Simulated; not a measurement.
# InTe: the cost of one run

Program: an electronic-structure code. Level of theory: DFT PBE, scalar-relativistic, plane waves, PAW. These are calculated values, not measurements.

2 further runs of the same task are left out: 2 set aside as unsound or not needed.

## (1) The structure to begin with

It takes space group Pm-3m (No. 221, cubic). The conventional cell has a = 3.610 Å, b = 3.610 Å, c = 3.610 Å, α = 90.00°, β = 90.00°, γ = 90.00°. In (site symmetry m-3m) has 8 Te at 3.13 Å as nearest neighbours. Around Te (site symmetry m-3m) lie 8 In at 3.13 Å.

As a file:

```xyz
2
Lattice="3.6100 0.0000 0.0000 0.0000 3.6100 0.0000 0.0000 0.0000 3.6100" Properties=species:S:1:pos:R:3 pbc="T T T"
In    0.0000    0.0000    0.0000
Te    1.8050    1.8050    1.8050
```

The cell is the deposited one, not relaxed. An earlier run on this cell at PBE gave 14.11 GPa at 23.523 Å³/atom (10×10×10 mesh), a metal on this mesh. The cell is compressed at this level.

## (2) Bands on a fine mesh, Fermi surface

The input, input.yaml:

```yaml
crystal:
  lattice:
    - [3.610000486, 0.0, 0.0]
    - [0.0, 3.610000486, 0.0]
    - [0.0, 0.0, 3.610000486]
  atoms:
    - { symbol: In, position: [0.0, 0.0, 0.0] }
    - { symbol: Te, position: [0.5, 0.5, 0.5] }
basis:
  ecutwfc: 420
  ecutrho_ratio: 4
kpoints:
  mp_grid: { grid: [10, 10, 10] }
hamiltonian:
  xc: pbe
scf:
  occupations: { method: gaussian, width: 0.05 }
output:
  forces: true
  stress: true
  eigenvalues: true
  eigenstates:
    nscf_kmesh: { grid: [16, 16, 16] }
    de_dk: true
    e_range: [-2.5, 2.5]
  write_density: true
  write_potential: true
  elf: true
  volumetric_format: npy
```

Run with:

```sh
dft run input.yaml --threads 4 --pin off --max-ram 9216MiB --backend cpu --events-out ev --progress --plain --runs-dir out
```

What time and memory should one allow on 4 threads of Intel Xeon at 2.50GHz (Skylake/Cascade Lake), shared host?

About 5.5 s, with a peak of 0.41 GiB.
